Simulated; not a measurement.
The system is CsI.

```
Cs I
1.0
     4.56670    0.00000    0.00000
     0.00000    4.56670    0.00000
     0.00000    0.00000    4.56670
Cs I
1 1
Direct
  0.00000 0.00000 0.00000
  0.50000 0.50000 0.50000
```

Base run:

* Program: an electronic-structure code
* Functional: RPBE
* Potentials or basis: built-in PAW
* Cutoff: 420 eV (not typed: the program's choice for these potentials)
* k mesh: 6 × 6 × 6
* Occupations: fermi-dirac, width 0.05 eV
* Spin: no spin polarisation

Its results: band gap on the k mesh 4.17 eV, indirect (least direct gap 4.26 eV); pressure 2.0 GPa.

Task: After a change of settings the same cell gave: band gap on the k mesh 4.11 eV, indirect (least direct gap 4.20 eV); pressure 1.7 GPa. Which change was it?
A. functional from RPBE to HSE03; k mesh from 6 × 6 × 6 to 3 × 3 × 3
B. functional from RPBE to LDA; occupations from fermi-dirac, width 0.05 eV to gaussian, width 0.05 eV
C. functional from RPBE to revPBE
D. functional from RPBE to PBEsol; occupations from fermi-dirac, width 0.05 eV to gaussian, width 0.02 eV

Result: C.

Caveats: spin-orbit coupling is left out, which moves the levels of the heavy elements; the PAW data sets come from PBE, with cores solved anew for the run's functional, which leaves a small shift of forces and pressure.

Runs at the PBE level aren't shown here.

Time and hardware: 9 timed runs behind this (inputs of 2 atoms) took 2.1 s to 4 min of wall time each (median 5.5 s), on 2 threads of Intel Xeon at 2.5 GHz (Skylake/Cascade Lake). Among them: LDA single point, 2.1 s; RPBE single point, 2.5 s; RPBE band structure, 5.5 s; HF band structure, 3.4 min. Each time covers all that its run computed. The hosts were shared with other jobs. The program was a development build.
